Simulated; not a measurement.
**Random displacements in GaN**

Computed with DFT PBEsol, scalar-relativistic, plane waves, PAW. The runs took a 420 eV cutoff, a Γ-centred 12×12×6 mesh and Gaussian smearing (0.05 eV). No spin polarisation. Energies are free energies at this smearing, counted from the undisturbed cell; pressure is positive in compression.

Zero of the scan (relaxed at this level):

```
CELL_PARAMETERS angstrom
3.18258 0.00000 0.00000
-1.59129 2.75619 0.00000
0.00000 0.00000 5.18543
ATOMIC_POSITIONS crystal
Ga 0.33333 0.66667 0.99919
Ga 0.66667 0.33333 0.49919
N 0.33333 0.66667 0.37581
N 0.66667 0.33333 0.87581
```

The atoms are displaced (Å, in the unstrained cell):

```csv
atom,ux,uy,uz
Ga1,0.083,0.055,-0.056
Ga2,-0.217,0.063,-0.074
N3,0.221,-0.016,0.254
N4,-0.087,-0.102,-0.123
```

Strain (Voigt, engineering shear): (0.0106, 0.0020, 0.0036, 0.0138, -0.0042, 0.0002).

Problem. What are the energy change, the stress and the forces?

Solution. ΔE = 1031.1 meV/atom; stress (xx, yy, zz, yz, xz, xy; compression positive) (50.63, 31.88, 3.31, -16.39, 15.48, -46.41) GPa; gap on the mesh 1.35 eV.
```
atom Fx (eV/Å) Fy Fz
 Ga1      -0.63   -1.83   0.47
 Ga2      16.21  -11.35   4.18
  N3     -16.46   11.38  -6.92
  N4       0.87    1.80   2.27
```

Cost: 1 run of about 1.6 core-minutes, on Intel Xeon Processor @ 2.70GHz (shared hosts).